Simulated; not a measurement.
Crystal: CeTe2.

```xyz
6
Lattice="4.5200 0.0000 0.0000 0.0000 4.5200 0.0000 0.0000 0.0000 9.1200" Properties=species:S:1:pos:R:3 pbc="T T T"
Ce    0.0000    2.2600    6.7488
Ce    2.2600    0.0000    2.3712
Te    0.0000    2.2600    3.4200
Te    2.2600    0.0000    5.7000
Te    2.2600    2.2600    0.0000
Te    0.0000    0.0000    0.0000
```

Alike in all runs: program unnamed; functional PBEsol; potentials or basis built-in PAW; cutoff 420 eV (not typed: the program's choice for these potentials); k mesh 6 × 6 × 3; occupations fermi-dirac, width 0.05 eV.

Starts and where they ended:

```csv
start,free energy over the lowest (meV/atom),net moment (μB),site or absolute moments (μB),gap
"collinear spin, antiferromagnetic start of up to 1 μB",0.1,0.00,"Ce +0.86, -0.86; Te +0.02, -0.02, +0.00",none (metal or under the smearing width)
"collinear spin, ferrimagnetic start of up to 1 μB",0.1,0.00,"Ce +0.86, -0.86; Te +0.02, -0.02, -0.00",none (metal or under the smearing width)
"collinear spin, random start of up to 1.18 μB",0.1,0.00,"Ce -0.86, +0.86; Te -0.02, +0.02, +0.00",none (metal or under the smearing width)
"collinear spin, ferromagnetic start of up to 1 μB",0.0,1.66,"Ce +0.84; Te -0.03, -0.01",none (metal or under the smearing width)
no spin polarisation,18.1,-,-,none (metal or under the smearing width)
"collinear spin, ferromagnetic start of up to 2.5 μB",0.0,1.66,"Ce +0.84; Te -0.03, -0.01",none (metal or under the smearing width)
```

Allowing spin polarisation gains 18 meV/atom. A still lower state may exist.

Caveats: without U or exact exchange the f levels are misplaced, which can close gaps and shift moments and volumes; the magnetic or orbital state may not be the lowest (some runs); spin-orbit coupling is left out, which moves the levels of the heavy elements (some runs).

Cost: 6 timed runs behind this (PBEsol single point; inputs of 6 atoms) took 7.5 s to 4.7 min of wall time each (median 3.9 min), on 2 threads of Intel Xeon Platinum 8259CL (Skylake/Cascade Lake). Launch command: `dft run input.yaml --threads 2 --pin off --max-ram 5632MiB --backend cpu --events-out ev --progress --plain --runs-dir out`. The hosts were shared, and the program was a development build.
